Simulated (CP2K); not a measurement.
Runs of CP2K 2026.2 on CuO. The typed cell holds 4 atoms: a = 2.993 Å, b = 2.993 Å, c = 5.184 Å, α = 73.22°, β = 73.22°, γ = 60.00°. The cell comes from a database or a generator and needn't be the stable form of this composition.

| level | cutoff of the non-local correlation (Ry) | gap on the mesh (eV) | pressure (GPa) | largest force (eV/Å) |
| --- | --- | --- | --- | --- |
| OLYP | - | none | (b) | - |
| LDA | - | none | -4.9 | 1.19 |
| rev-vdW-DF2 | 300 | none | 6.1 | (a) |
| PBEsol | - | none | 0.2 | 1.25 |
| HLE17 | - | none | -12.1 | - |
| optB88-vdW | 300 | none | 8.6 | 1.38 |

Alike in all rows: task atomic charges; potentials or basis POTENTIAL_UZH Cu GTH-PBE-q11, O GTH-PBE-q6; TZVP-MOLOPT-PBE-GTH basis; no spin polarisation; cell atoms moved 0.2 Å in one direction; k mesh 10 × 10 × 6; smearing fermi-dirac 0.05 eV.

**Question.** Fill in the values left out.

**Answer.** (a) 1.37; (b) 8.4.

Caveats: the potentials were made for another functional, which shifts forces and pressure; the basis of atomic orbitals isn't converged, which shifts pressures, moduli and gaps; the run has no spin polarisation; semilocal functionals often make such compounds metallic where correlation or magnetic order opens a gap, which also shifts bond lengths; the forces don't sum to zero, a sign of grid noise (some runs); the potentials were made for a functional far from this one (some runs).

A gap of «none» marks a metal or a gap under the smearing width.

Runs at the PBE level aren't shown here.

Timing: 6 timed runs behind this (inputs of 4 atoms) took 3 to 6.1 min of wall time each (median 3.3 min), on 2 MPI ranks of Arm Neoverse V1. Launch command: `OMP_NUM_THREADS=1 mpirun -n 2 cp2k.psmp -i cuo_charges.inp -o cuo_charges.out`. The hosts were shared with other jobs.
